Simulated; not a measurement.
# SmBi (Fm-3m): further runs, part 2 of 2

Earlier steps stand in the parts before.

### 3 Elastic constants, PBE, collinear spin, ferromagnetic start

File input.yaml:

```yaml
crystal:
  lattice:
    - [0.0, 3.181, 3.181]
    - [3.181, 0.0, 3.181]
    - [3.181, 3.181, 0.0]
  atoms:
    - { symbol: Bi, position: [0.5, 0.5, 0.5] }
    - { symbol: Sm, position: [0.0, 0.0, 0.0], spin: 5.0 }
hamiltonian:
  xc: pbe
  pseudopotentials: { kind: paw }
magnetization:
  spin_polarized: true
kpoints:
  mp_grid: { grid: [5, 5, 5] }
scf:
  occupations: { method: fermi_dirac, width: 0.05 }
output:
  forces: true
  stress: true
elastic:
  mode: clamped_ion
  stencil: two_point
```

Potentials or basis: built-in PAW.

On the command line:

```bash
dft run input.yaml --threads 2 --pin off --max-ram 5632MiB --backend cpu --events-out ev --progress --plain --runs-dir out
```

Standard output:

```text
Warning: where an SCF of this run starts from atoms to list the orders of its open shells, Sm (site 1, from 0) starts with 5.22 μB on its 4f shell, in the place of the 5.00 μB that the deck gives it: an open f shell starts with all that it can hold by Hund's first rule. To start from spheres of the given moment, type scf.initial_density.shell_occupations: []
Warning: RAYON_NUM_THREADS=2 ignored (pool sized by the plan → 2); use --threads N
band count auto-derived: 23 (N_el = 31.0; filled up to band 16; 22 by the electrons, moments and atoms)
Engine: dft, x86_64-unknown-linux-gnu
Pseudopotentials: kind: paw
Pseudopotential: Bi, paw, valence charge 15, recommended cutoff 420 eV (normal), Bi.paw
Pseudopotential: Sm, paw, valence charge 16, recommended cutoff 420 eV (normal), Sm.paw
Functional definition: PBE
  parameter kappa = 0.804
  parameter beta = 0.06672455060314922
  exchange = pbe_x(kappa = kappa, mu = beta*pi^2/3)
  correlation = pbe_c(beta = beta)
Crystal: 2 atoms, lattice volume = 64.376 Å³
Basis set: ecut = 420 eV, 1243 PW (Γ), exchange–correlation on 64×64×64 points (8 copies of the dense FFT grid, shifted against one another)
Bands: 23, of which v1, the nominal top of the filled ones, is band 16 counted from 1 (15 counted from 0)
Symmetry: 48 space group operations
Space group: Fm-3m (ITA 225), of the structure as read, at distance tolerance 4.0e-5 Å
Magnetic group: BNS 225.116 (UNI 1618), of the structure as read, at distance tolerance 4.0e-5 Å
k-points: 10 of 125
Non-local potential: Bi, projectors of the file, l = 0: 2, l = 1: 2, l = 2: 2, l = 3: 2
Non-local potential: Sm, projectors of the file, l = 0: 3, l = 1: 2, l = 2: 2, l = 3: 3
PAW form: soft (Blöchl's): semilocal exchange-correlation on the pseudo side does not see the compensation charge
PAW one-centre angular grid: Bi, 590 points (default); XC on 64 Gauss nodes
PAW one-centre angular grid: Sm, 590 points (default); XC on 64 Gauss nodes
Initial density: superposition of atomic densities (chi_scale 0.1, normalization cell, long waves kept (reshape's long-wave potential 0.00 eV rms))
Initial wavefunctions: pseudopotential atomic-orbital guess
Functional: x = pbe(κ = 0.804, μ = 0.2195149727645171), c = pbe(β = 0.06672455060314922)
SCF 1 converged in 17 iterations: F = -20642.547272 eV  dr2 = 8.58e-8
Symmetry: 12 space group operations
k-points: 19 of 125
[... 268 lines left out ...]
  E_ewald      = -3087.696880
  E_smearing   = -0.089004  (= −TS)
  E_closure    = -0.000000  (closes the sum)
  Σ components = -20642.554094   (vs F -20642.554094, Δ=0.00e0)
--- Forces (eV/Å), atoms counted from 1 ---
  atom   1  Bi     0.00000000    -0.00000000    -0.00000000
  atom   2  Sm    -0.00000000     0.00000000     0.00000000
  max |Σ_I F_I| component: 9.94e-29 eV/Å
--- Stress (GPa, compression-positive) ---
        4.653126       0.022992      -0.022992
        0.022992       4.653126       0.022992
       -0.022992       0.022992       4.653126
  P = ⅓ Tr σ = 4.6531 GPa (46.531 kbar)
--- Band table (eV; the first three rows and the last of 38) ---
  k-point 0 ↑: bands = ["-28.7778", "-10.6345", "-10.6345", "-10.5816", "-10.5797", "-10.5797", "-8.2819", "-8.2797", "-8.2797", "0.4051", "10.2839", "10.4083", "10.4083", "10.5876", "10.7909", "10.7909", "10.8375", "12.8349", "12.8470", "12.8522", "12.8522", "12.8786", "12.8786"]
  k-point 1 ↑: bands = ["-28.7755", "-10.6550", "-10.6548", "-10.5814", "-10.5785", "-10.5768", "-8.3452", "-8.2540", "-8.2520", "0.7505", "9.5748", "10.2233", "10.3146", "10.5631", "10.6240", "10.7308", "10.8009", "11.1561", "11.3591", "11.4349", "13.3295", "13.4174", "13.4220"]
  k-point 2 ↑: bands = ["-28.7718", "-10.6879", "-10.6877", "-10.5841", "-10.5732", "-10.5713", "-8.4452", "-8.2100", "-8.2080", "1.4036", "7.8308", "9.8650", "9.8734", "10.5312", "10.5360", "10.5974", "10.6096", "10.9310", "10.9992", "11.0002", "14.1507", "14.4337", "14.4387"]
  k-point 18 ↓: bands = ["-26.2755", "-10.6557", "-10.6464", "-10.6002", "-10.5845", "-10.5839", "-6.5821", "-6.5307", "-6.4616", "1.2138", "9.3885", "9.6431", "10.6110", "12.6434", "14.2291", "14.3357", "14.3709", "14.5429", "14.6159", "14.7510", "14.7900", "16.0551", "16.3167"]
--- Elastic constants: 2 strain directions × 2 members + reference (group order 12) ---
  dense FFT box of the reference and of every strained cell: 32×32×32
  strains applied: 11, 23; error gains: componentwise 1.00 (the most a stress slope's error grows in a printed constant), spectral 1.73 (1 for all six strains in a standard setting)
  C = ∂σ_k/∂η_j (tension-positive GPa; Voigt order 11 22 33 23 13 12):
       135.768     14.261     14.261     -0.514     -0.621      0.621
        14.261    135.768     14.261      0.621      0.514      0.621
        14.261     14.261    135.768      0.621     -0.621     -0.514
        -0.490      0.642      0.642     -3.621     -0.007      0.007
        -0.642      0.490     -0.642     -0.007     -3.621     -0.007
         0.642      0.642     -0.490      0.007     -0.007     -3.621
  reference stress σ⁰ (GPa):     -4.653     -4.653     -4.653     -0.023      0.023     -0.023
  C* (energy form; C + prestress term) asymmetry max|C*_kj − C*_jk| = 2.012e-3 GPa — a small one proves nothing (zero by symmetry where the batch's group is 432, −43m or m−3m); a large one is finite-difference/SCF noise where every solve meets its electron count
  moduli (Voigt/Reuss/Hill, GPa): K = 54.76/54.82/54.79   G = 22.13/-6.30/7.92   E = 22.65   ν = 0.431
  mechanically stable: NO (min eigenvalue of sym C = -3.64 GPa)
  strain η (Voigt 11):  stress-route row diagonal C_11 = 135.77 GPa, energy-path curvature d²(F+E_count+ΔE)/dδ²/Ω₀ = 135.86 GPa
         δ    σ_11 (GPa)             F (eV)   n_scf  n_hpsi   n_pw
    -2.000e-3      -4.9280      -20642.5502347      30   85936   1291
     2.000e-3      -4.3849      -20642.5577158      32   92412   1295
  strain η (Voigt 23):  stress-route row diagonal C_44 = -3.62 GPa, energy-path curvature d²(F+E_count+ΔE)/dδ²/Ω₀ = -1.21 GPa
         δ    σ_23 (GPa)             F (eV)   n_scf  n_hpsi   n_pw
    -2.000e-3      -0.0157      -20642.5540753      25   82233   1289
     2.000e-3      -0.0302      -20642.5541124      24   82463   1289
```

Wall time 32 s (2 threads of AMD EPYC 9R45 (Zen 5), shared host); peak memory 0.54 GiB.

Results:

* Free energy: -20642.5541 eV
* Pressure: 4.7 GPa
* Band gap on the k mesh: none (metal or under the smearing width)
* Net moment: 5.47 μB per cell
* Absolute moment: 5.65 μB per cell
* Site moments: Bi -0.07; Sm +5.48 μB

Caveat: the cell is more than 3 GPa from zero pressure, which shifts response properties; the magnetic or orbital state may not be the lowest; this version of the program is known to err on some quantities of such runs, which are left out of the summary and shouldn't be taken from the log; spin-orbit coupling is left out, which moves the levels of the heavy elements; without U or exact exchange the f levels are misplaced, which can close gaps and shift moments and volumes. The state reached can hang on the start; a lower one may exist.
